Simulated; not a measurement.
# NaAlSi: one input, then a changed one

The cell is COD entry 7221265, as deposited and not checked against the literature; nothing was relaxed.

First run: DFT, PBE, all-electron PAW with datasets made for the crystal, scalar-relativistic.

Command: `dft run input.yaml --threads 2 --pin off --max-ram 6144MiB --backend cpu --events-out ev --progress --plain --runs-dir out` The run took 12 s on 2 threads of Arm Neoverse V2, on a shared host.

```yaml
crystal:
  lattice:
    - [4.135, 0.0, 0.0]
    - [0.0, 4.135, 0.0]
    - [0.0, 0.0, 7.379]
  atoms:
    - { symbol: Na, position: [0.5, 0.0, 0.622] }
    - { symbol: Na, position: [0.0, 0.5, 0.378] }
    - { symbol: Al, position: [0.0, 0.0, 0.0] }
    - { symbol: Al, position: [0.5, 0.5, 0.0] }
    - { symbol: Si, position: [0.5, 0.0, 0.223] }
    - { symbol: Si, position: [0.0, 0.5, 0.777] }
kpoints:
  mp_grid: { grid: [8, 8, 5] }
  band_path:
    path:
      - [0.0, 0.0, 0.0]
      - [0.0, 0.5, 0.0]
      - [0.5, 0.5, 0.0]
      - [0.0, 0.0, 0.0]
      - [0.0, 0.0, 0.5]
      - [0.0, 0.5, 0.5]
      - [0.5, 0.5, 0.5]
      - [0.0, 0.0, 0.5]
      - [0.0, 0.5, 0.0]
    npoints: 8
scf:
  occupations: { method: fermi_dirac, width: 0.03 }
hamiltonian:
  xc: pbe
  pseudopotentials: { kind: all_electron, datasets: crystal }
output:
  forces: true
  stress: true
  eigenvalues: true
  efg: { contact_densities: true }
```

Result: converged; pressure -1.49 GPa; largest force 0.996 eV/Å; no gap on the k mesh; 10 SCF iterations.

The input is then changed:

```diff
@@ -30,4 +30,5 @@
   xc: pbe
   pseudopotentials: { kind: all_electron, datasets: crystal }
+  dispersion: d3bj
 output:
   forces: true
```

Predict the outcome of the changed run.

It converged; pressure -3.59 GPa; largest force 1.016 eV/Å; no gap on the k mesh; 10 SCF iterations.
